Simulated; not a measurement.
Band structure of ZnCu

```
Zn Cu
1.0
     2.92055    0.00000    0.00000
     0.00000    2.92055    0.00000
     0.00000    0.00000    2.92055
Zn Cu
1 1
Direct
  0.50000 0.50000 0.50000
  0.00000 0.00000 0.00000
```

Atoms are numbered in the order listed.

The cell is the one relaxed in the Materials Project (mp-987), not relaxed further here; entries there can be hypothetical.

Method: DFT, r2SCAN, all-electron LAPW, scalar-relativistic.

Numerical set-up: a Γ-centred 12×12×12 k mesh, Fermi–Dirac smearing of 0.05 eV, basis error target 1 meV/atom, no spin polarisation.

Points in fractions of the reciprocal vectors of this cell: Γ (0, 0, 0), X (0, 0.5, 0), M (0.5, 0.5, 0), R (0.5, 0.5, 0.5). The path joins them by straight lines in the order Γ–X–M–Γ–R–X–R–M; legs that retrace an earlier one aren't tabulated. Energies are in eV from the Fermi level.

Q: Is there a gap?

A: none: with an odd electron count and no spin polarisation the bands can't all be full, a metal in this set-up (spin order or a larger cell could open a gap).

Q: List the levels between -8 and 4.5 eV at the symmetry points.

A: 
Γ: -7.37 (×3), -3.71 (×2), -2.78 (×3)
X: -7.89, -7.54 (×2), -7.28, -6.49, -5.32, -3.85, -3.38 (×2), -2.87, -2.02
M: -7.66 (×2), -7.07, -4.80, -3.49, -2.95 (×2), -2.55, -2.06 (×2), 2.12, 2.42
R: -7.05 (×2), -4.49 (×3), -2.53 (×2)

Timing: the run behind this (2 atoms in its input) needed 15 s of wall time on one thread (processor not recorded). The program was a development build.
